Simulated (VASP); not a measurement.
# Ni3Ge (Pm-3m) in VASP: equation of state, part 2 of 2

VASP 6.6.1. Earlier steps stand in the parts before.

**4. Equation of state, PBE, collinear spin, ferromagnetic start, 10.78 Å³/atom (volume scaled by 0.98)**

File INCAR:

```
SYSTEM = Ni3Ge
  ALGO = Normal
  EDIFF = 1E-7
  ENCUT = 520
  GGA = PE
  ISIF = 2
  ISMEAR = -1
  ISPIN = 2
  LASPH = .TRUE.
  LCHARG = .FALSE.
  LMAXMIX = 4
  LORBIT = 11
  LREAL = .FALSE.
  LWAVE = .FALSE.
  MAGMOM = 0 1 1 1
  NBANDS = 34
  NELM = 100
  PREC = Accurate
  SIGMA = 0.05
```

File KPOINTS:

```
k-points
0
G
  8 8 8
  0 0 0
```

File POSCAR:

```
Ni3Ge
1.0
    3.5066398753      0.0000000000      0.0000000000
    0.0000000000      3.5066398753      0.0000000000
    0.0000000000      0.0000000000      3.5066398753
Ge Ni
1 3
Direct
    0.0000000000      0.0000000000      0.0000000000
    0.5000000000      0.5000000000      0.0000000000
    0.0000000000      0.5000000000      0.5000000000
    0.5000000000      0.0000000000      0.5000000000
```

Potentials or basis: VASP PAW PBE potentials, release 64 (Ge_d, Ni).

Started as:

```bash
$ cat potpaw_PBE.64/Ge_d/POTCAR potpaw_PBE.64/Ni/POTCAR > POTCAR
$ mpirun -np 1 vasp_std > vasp.out
```

OUTCAR:

```text
SYSTEM = Ni3Ge
   EDIFF = 1E-7
   ENCUT = 520
   GGA = PE
   ISIF = 2
   ISMEAR = -1
   ISPIN = 2
   LASPH = .TRUE.
   LORBIT = 11
   LREAL = .FALSE.
   NELM = 100
   PREC = Accurate

 Found     35 irreducible k-points:

 Following reciprocal coordinates:
            Coordinates               Weight
  0.000000  0.000000  0.000000      1.000000
  0.125000  0.000000  0.000000      6.000000
  0.250000  0.000000  0.000000      6.000000
  0.375000  0.000000  0.000000      6.000000
  0.500000  0.000000  0.000000      3.000000
  0.125000  0.125000  0.000000     12.000000
   k-points           NKPTS =     35   k-points in BZ     NKDIM =     35   number of bands    NBANDS=     34
   number of dos      NEDOS =    301   number of ions     NIONS =      4
   total plane-waves  NPLWV =  21952
   dimension x,y,z NGX =    28 NGY =   28 NGZ =   28
   dimension x,y,z NGXF=    56 NGYF=   56 NGZF=   56
   ions per type =               1   3
   NGX,Y,Z   is equivalent  to a cutoff of  13.27, 13.27, 13.27 a.u.
   NGXF,Y,Z  is equivalent  to a cutoff of  26.55, 26.55, 26.55 a.u.
 SYSTEM =  Ni3Ge
   PREC   = accura    normal or accurate (medium, high low for compatibility)
   ISTART =      0    job   : 0-new  1-cont  2-samecut
   ICHARG =      2    charge: 1-file 2-atom 10-const
   ISPIN  =      2    spin polarized calculation?
   LNONCOLLINEAR =      F non collinear calculations
   LSORBIT =      F    spin-orbit coupling
   LASPH  =      T    aspherical Exc in radial PAW
   ENCUT  =  520.0 eV  38.22 Ry    6.18 a.u.   6.52  6.52  6.52*2*pi/ulx,y,z
   NELM   =    100;   NELMIN=  2; NELMDL= -5     # of ELM steps
   EDIFF  = 0.1E-06   stopping-criterion for ELM
   LREAL  =      F    real-space projection
   EDIFFG = 0.1E-05   stopping-criterion for IOM
   NSW    =      0    number of steps for IOM
   IBRION =     -1    ionic relax: 0-MD 1-quasi-New 2-CG
   NFREE  =      0    steps in history (QN), initial steepest desc. (CG)
   ISIF   =      2    stress and relaxation
   ISYM   =      2    0-nonsym 1-usesym 2-fastsym
   POTIM  = 0.5000    time-step for ionic-motion
   TEBEG  =    0.0;   TEEND  =   0.0 temperature during run
   PSTRESS=    0.0 pullay stress
   NELECT =      44.0000    total number of electrons
   NUPDOWN=      -1.0000    fix difference up-down
   EMIN   =  10.00;   EMAX   =-10.00  energy-range for DOS
   EFERMI =   0.00;   METHOD = LEGACY
   ISMEAR =    -1;   SIGMA  =   0.05  broadening in eV -4-tet -1-fermi 0-gaus
[... 44 lines left out ...]
 k-point     1 :       0.0000    0.0000    0.0000
  band No.  band energies     occupation
      1     -14.0397      1.00000
      2     -14.0397      1.00000
      3     -14.0241      1.00000
      4     -14.0241      1.00000
      5     -14.0241      1.00000
      6      -2.0327      1.00000
[... 211 lines left out ...]
     33      24.5766      0.00000
     34      28.2954      0.00000

 [... further k-points ...]

 spin component 2

 k-point     1 :       0.0000    0.0000    0.0000
  band No.  band energies     occupation
      1     -14.0397      1.00000
      2     -14.0397      1.00000
      3     -14.0241      1.00000
      4     -14.0241      1.00000
      5     -14.0241      1.00000
      6      -2.0327      1.00000
[... 211 lines left out ...]
     33      24.5766      0.00000
     34      28.3098      0.00000

 [... further k-points ...]

------------------------ aborting loop because EDIFF is reached ----------------------------------------

  FORCE on cell =-STRESS in cart. coord.  units (eV):
  Direction    XX          YY          ZZ          XY          YZ          ZX
  --------------------------------------------------------------------------------------
  -------------------------------------------------------------------------------------
  Total        3.6268610      3.6268610      3.6268610     -0.0000000     -0.0000000     -0.0000000
  in kB      134.7621682    134.7621682    134.7621682     -0.0000000     -0.0000000     -0.0000000
  external PRESSURE =     134.7621682 kB  Pullay stress =       0.0000000 kB

 VOLUME and BASIS-vectors are now :
 -----------------------------------------------------------------------------
  energy-cutoff  :      520.00
  volume of cell :       43.12
      direct lattice vectors                 reciprocal lattice vectors
     3.506639875  0.000000000  0.000000000     0.285173281  0.000000000  0.000000000
     0.000000000  3.506639875  0.000000000     0.000000000  0.285173281  0.000000000
     0.000000000  0.000000000  3.506639875     0.000000000  0.000000000  0.285173281

 POSITION                                       TOTAL-FORCE (eV/Angst)
 -----------------------------------------------------------------------------------
      0.00000      0.00000      0.00000         0.000000      0.000000      0.000000
      1.75332      1.75332      0.00000         0.000000      0.000000      0.000000
      0.00000      1.75332      1.75332         0.000000      0.000000      0.000000
      1.75332      0.00000      1.75332         0.000000      0.000000      0.000000
 -----------------------------------------------------------------------------------
    total drift:                                0.000000      0.000000      0.000000

  FREE ENERGIE OF THE ION-ELECTRON SYSTEM (eV)
  ---------------------------------------------------
  free  energy   TOTEN  =       -21.9944964170 eV

  energy  without entropy=      -21.9767436941  energy(sigma->0) =      -21.98562006

 total charge

# of ion       s       p       d       tot
------------------------------------------
    1        1.092   1.261  10.154  12.507
    2        0.482   0.564   8.444   9.491
    3        0.482   0.564   8.444   9.491
    4        0.482   0.564   8.444   9.491
--------------------------------------------------
tot          2.539   2.954  35.487  40.980

 magnetization (x)

# of ion       s       p       d       tot
------------------------------------------
    1        0.000  -0.000  -0.000  -0.000
    2       -0.000  -0.000   0.000   0.000
    3       -0.000  -0.000   0.000   0.000
    4       -0.000  -0.000   0.000   0.000
--------------------------------------------------
tot         -0.000  -0.000   0.000   0.000
```

OSZICAR:

```text
N       E                     dE             d eps       ncg     rms          rms(c)
DAV:   1     0.311408077637E+03    0.31141E+03   -0.18671E+04  5538   0.294E+03
DAV:   2     0.163175629181E+02   -0.29509E+03   -0.27484E+03  4768   0.478E+02
DAV:   3    -0.234267362203E+02   -0.39744E+02   -0.38441E+02  5042   0.149E+02
DAV:   4    -0.246992339099E+02   -0.12725E+01   -0.12698E+01  5370   0.303E+01
DAV:   5    -0.247247402123E+02   -0.25506E-01   -0.25503E-01  6420   0.374E+00    0.189E+01
DAV:   6    -0.243714758004E+02    0.35326E+00   -0.20105E+01  5504   0.677E+01    0.147E+01
DAV:   7    -0.220745161951E+02    0.22970E+01   -0.91306E+00  5384   0.399E+01    0.401E+00
DAV:   8    -0.220054079603E+02    0.69108E-01   -0.25685E-01  5982   0.427E+00    0.134E+00
DAV:   9    -0.219959421310E+02    0.94658E-02   -0.16055E-02  6306   0.136E+00    0.512E-01
DAV:  10    -0.219944633821E+02    0.14787E-02   -0.16476E-03  6540   0.451E-01    0.192E-01
DAV:  11    -0.219944649702E+02   -0.15880E-05   -0.67477E-04  6914   0.325E-01    0.790E-02
DAV:  12    -0.219944987241E+02   -0.33754E-04   -0.13160E-04  6062   0.111E-01    0.340E-02
DAV:  13    -0.219944964410E+02    0.22832E-05   -0.16221E-05  6566   0.562E-02    0.922E-03
DAV:  14    -0.219944964274E+02    0.13534E-07   -0.16803E-06  6270   0.126E-02    0.540E-03
DAV:  15    -0.219944964170E+02    0.10377E-07   -0.38483E-07  4758   0.863E-03
   1 F= -.21994496E+02 E0= -.21985620E+02  d E =-.177527E-01  mag=     0.0002
```

stdout:

```text
POSCAR found type information on POSCAR GeNi
 POSCAR found :  2 types and       4 ions
 scaLAPACK will be used
 LDA part: xc-table for (Slater+PW92), standard interpolation
 POSCAR, INCAR and KPOINTS ok, starting setup
 FFT: planning ... GRIDC
 FFT: planning ... GRID_SOFT
 FFT: planning ... GRID
 WAVECAR not read
 entering main loop
```

It took 86 s on 1 thread of Intel Xeon Platinum 8488C (Sapphire Rapids), shared host; peak memory 0.21 GiB.

Results:

```yaml
Free_energy: -21.9945 eV
Pressure: 13.5 GPa
Band_gap_on_the_k_mesh: none (metal or under the smearing width)
Net_moment: 0.00 μB per cell
Valence_electrons_inside_the_program's_atomic_spheres: Ge 12.51; Ni 9.49
```

**5. Equation of state, PBE, collinear spin, ferromagnetic start, 11.22 Å³/atom (volume scaled by 1.02)**

File INCAR:

```
PREC     = Accurate       # precision mode
ENCUT    = 520            # plane-wave cutoff, eV
EDIFF    = 1E-7           # SCF threshold, eV
ISMEAR   = -1             # smearing method
SIGMA    = 0.05           # smearing width, eV
LREAL    = F              # projectors in reciprocal space
LASPH    = T              # aspherical terms in the spheres
NELM     = 120            # most SCF steps
ALGO     = Normal         # electronic algorithm
ISIF     = 2              # what is computed and relaxed
LWAVE    = F              # write WAVECAR
LCHARG   = F              # write CHGCAR
ISPIN    = 2              # spin polarisation
MAGMOM   = 0 1 1 1        # initial moments
LORBIT   = 11             # projections on sites
LMAXMIX  = 4              # l up to which the mixer works
GGA      = PE             # functional
NBANDS   = 34             # bands
```

File KPOINTS:

```
Automatic mesh
0
Gamma
  8 8 8
```

File POSCAR:

```
Ni3Ge
1.0
    3.5537144841      0.0000000000      0.0000000000
    0.0000000000      3.5537144841      0.0000000000
    0.0000000000      0.0000000000      3.5537144841
Ge Ni
1 3
Direct
    0.0000000000      0.0000000000      0.0000000000
    0.5000000000      0.5000000000      0.0000000000
    0.0000000000      0.5000000000      0.5000000000
    0.5000000000      0.0000000000      0.5000000000
```

Started as:

```bash
$ cat potpaw_PBE.64/Ge_d/POTCAR potpaw_PBE.64/Ni/POTCAR > POTCAR
$ mpirun -np 1 vasp_std > vasp.out
```

Wall time 88 s (1 thread of Intel Xeon Platinum 8488C (Sapphire Rapids), shared host); peak memory 0.22 GiB.

Results (log left out):

* Free energy: -22.0901 eV
* Pressure: 4.3 GPa
* Band gap on the k mesh: none (metal or under the smearing width)
* Net moment: 0.00 μB per cell
* Valence electrons inside the program's atomic spheres: Ge 12.45; Ni 9.41

**6. Equation of state, PBE, collinear spin, ferromagnetic start, 11.44 Å³/atom (volume scaled by 1.04)**

File INCAR:

```
SYSTEM = Ni3Ge
PREC = Accurate
ENCUT = 520
EDIFF = 1E-7
ISMEAR = -1
SIGMA = 0.05
LREAL = .FALSE.
LASPH = .TRUE.
NELM = 100
ALGO = Normal
ISIF = 2
LWAVE = .FALSE.
LCHARG = .FALSE.
ISPIN = 2
MAGMOM = 0 1 1 1
LORBIT = 11
LMAXMIX = 4
GGA = PE
NBANDS = 34
```

File KPOINTS:

```
Automatic mesh
0
G
  8 8 8
  0 0 0
```

File POSCAR:

```
Ni3Ge
1.0
    3.5767911988      0.0000000000      0.0000000000
    0.0000000000      3.5767911988      0.0000000000
    0.0000000000      0.0000000000      3.5767911988
Ge Ni
1 3
Direct
    0.0000000000      0.0000000000      0.0000000000
    0.5000000000      0.5000000000      0.0000000000
    0.0000000000      0.5000000000      0.5000000000
    0.5000000000      0.0000000000      0.5000000000
```

Potentials or basis: VASP PAW PBE potentials, release 64 (Ge_d, Ni).

Started as:

```bash
$ cat potpaw_PBE.64/Ge_d/POTCAR potpaw_PBE.64/Ni/POTCAR > POTCAR
$ mpirun -np 1 vasp_std > vasp.out
```

It took 95 s on 1 thread of Intel Xeon Platinum 8488C (Sapphire Rapids), shared host; peak memory 0.22 GiB.

It converged, with:

```yaml
Free_energy: -22.1027 eV
Pressure: 0.4 GPa
Band_gap_on_the_k_mesh: none (metal or under the smearing width)
Net_moment: 0.00 μB per cell
Valence_electrons_inside_the_program's_atomic_spheres: Ge 12.42; Ni 9.37
```

**7. Equation of state, PBE, collinear spin, ferromagnetic start, 11.66 Å³/atom (volume scaled by 1.06)**

File INCAR:

```
  PREC = Accurate
  ENCUT = 520
  EDIFF = 1E-7
  ISMEAR = -1
  SIGMA = 0.05
  LREAL = F
  LASPH = T
  NELM = 100
  ALGO = Normal
  ISIF = 2
  LWAVE = F
  LCHARG = F
  ISPIN = 2
  MAGMOM = 0 1 1 1
  LORBIT = 11
  LMAXMIX = 4
  GGA = PE
  NBANDS = 34
```

File KPOINTS:

```
Automatic mesh
0
Gamma
  8 8 8
```

File POSCAR:

```
Ni3Ge
1.0
    3.5995739226      0.0000000000      0.0000000000
    0.0000000000      3.5995739226      0.0000000000
    0.0000000000      0.0000000000      3.5995739226
Ge Ni
1 3
Direct
    0.0000000000      0.0000000000      0.0000000000
    0.5000000000      0.5000000000      0.0000000000
    0.0000000000      0.5000000000      0.5000000000
    0.5000000000      0.0000000000      0.5000000000
```

Started as:

```bash
$ cat potpaw_PBE.64/Ge_d/POTCAR potpaw_PBE.64/Ni/POTCAR > POTCAR
$ mpirun -np 1 vasp_std > vasp.out
```

Wall time 88 s (1 thread of Intel Xeon Platinum 8488C (Sapphire Rapids), shared host); peak memory 0.22 GiB.

Results (log left out):

* Free energy: -22.0952 eV
* Pressure: -3.1 GPa
* Band gap on the k mesh: none (metal or under the smearing width)
* Net moment: 0.00 μB per cell
* Valence electrons inside the program's atomic spheres: Ge 12.39; Ni 9.34

**8. Equation of state, PBE, collinear spin, ferromagnetic start**

Potentials or basis: VASP PAW PBE potentials, release 64 (Ge_d, Ni).

No new run: the results of the series are fitted here.

What came out:

- Equilibrium volume: 11.46 Å³/atom
- Bulk modulus: 188 GPa
- Pressure derivative of the bulk modulus: 4.9

Energy against volume, from the lowest point:
| volume (Å³/atom) | energy (meV/atom) |
| --- | --- |
| 10.340 | 79.31 |
| 10.560 | 49.22 |
| 10.780 | 27.05 |
| 11.000 | 11.95 |
| 11.220 | 3.16 |
| 11.440 | 0.00 |
| 11.660 | 1.87 |
